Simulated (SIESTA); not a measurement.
Runs of SIESTA 5.4.2 on SnS. Symmetry: Fm-3m, No. 225, cubic system. The conventional cell has a = 5.800 Å, b = 5.800 Å, c = 5.800 Å, α = 90.00°, β = 90.00°, γ = 90.00°. Sn (site symmetry m-3m) is surrounded by 6 S at 2.90 Å. S (site symmetry m-3m) has 6 Sn at 2.90 Å as nearest neighbours. Measurements of this composition are mostly on another form, of space group No. 62.

```csv
level,potentials or basis,pressure (GPa)
LDA,"PseudoDojo 0.4 standard (LDA files), DZP (energy shift 0.003 Ry; two zetas on semicore shells)",-2.4
AM05,"PseudoDojo 0.4 standard (PBEsol files), DZP (energy shift 0.003 Ry; two zetas on semicore shells)",(b)
BLYP,"PseudoDojo 0.4 standard (PBE files), DZP (energy shift 0.003 Ry; two zetas on semicore shells)",6.6
vdW-DF-cx,"PseudoDojo 0.4 standard (PBE files), DZP (energy shift 0.003 Ry; two zetas on semicore shells)",(a)
PBEsol,"PseudoDojo 0.4 standard (PBEsol files), DZP (energy shift 0.003 Ry; two zetas on semicore shells)",-0.8
```

Alike in all rows: task band structure; no spin polarisation; cell as given; k mesh 8 × 8 × 8; smearing fermi-dirac 0.05 eV; grid cutoff 500 Ry; energy shift 0.003 Ry.

**Question.** Fill in the values left out.

**Answer.** (a) 0.3; (b) -0.5.

Caveats: the basis of atomic orbitals isn't converged, which shifts pressures, moduli and gaps; the potentials were made for another functional, which shifts forces and pressure (some runs).

Wall time of the runs with 2 atoms in the input: BLYP band structure, 23 s; AM05 band structure, 25 s; LDA band structure, 30 s; PBEsol band structure, 30 s; vdW-DF-cx band structure, 37 s. They ran on one thread of Arm Neoverse V1 or Arm Neoverse V2. Launch command of the longest: `siesta < SnS.fdf > SnS.out 2>&1`. This isn't a like-for-like benchmark. The hosts were shared with other jobs.
